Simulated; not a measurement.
ZnS under changes of volume

One of the cells (19.727 Å³/atom); the others are scaled copies at fixed shape and fractional positions:

```
CELL_PARAMETERS angstrom
0.00000 2.70200 2.70200
2.70200 0.00000 2.70200
2.70200 2.70200 0.00000
ATOMIC_POSITIONS crystal
Zn 0.75000 0.75000 0.75000
S 0.00000 0.00000 0.00000
```

```yaml
Program: an electronic-structure code
Functional: r2SCAN
Potentials_or_basis: all-electron LAPW, scalar-relativistic
Cutoff: 280 eV (chosen from the basis error)
Basis_error_allowed: 0.001 eV/atom
k_mesh: 9 × 9 × 9
Occupations: fermi-dirac, width 0.05 eV
Spin: no spin polarisation
```

```tsv
volume (Å³/atom)	energy over the lowest point (meV/atom)	pressure (GPa)	gap on the mesh (eV)
18.543	14.38	4.8	2.96
18.938	5.08	2.8	2.86
19.332	0.46	1.0	2.77
19.727	0.00	-0.6	2.67
20.121	?	?	?
20.516	9.93	-3.3	2.50
20.910	19.60	-4.5	2.41
```

Q: What does the run at 20.121 Å³/atom give?

A: Energy over the lowest point 3.28 meV/atom; pressure -2.0 GPa; gap on the mesh 2.58 eV.

Worked out: A Birch-Murnaghan fit of order 3 (a polynomial in V^(-2/3)) to the other rows has its minimum at 19.57 Å³/atom with B0 = V·E''(V) = 79 GPa and B' = 4.3. It gives 3.28 meV/atom at 20.121 Å³/atom, against the run's 3.28, and -dE/dV = -2.0 GPa, against -2.0. A straight line through the other rows of the gap, of slope -4.56 eV per unit of ln V (its deformation potential), gives 2.59 eV, against the run's 2.58.

Energies are extrapolated to zero smearing.

Run times: 7 timed runs behind this (r2SCAN single point; inputs of 2 atoms) took 28 to 37 s of wall time each (median 31 s), on one thread of Intel Xeon at 2.5 GHz (Skylake/Cascade Lake). Launch command: `dft run input.yaml --threads 1 --pin off --max-ram 3072MiB --backend cpu --events-out ev --progress --plain --runs-dir out`. The hosts were shared, so the times are rough. The program was a development build.
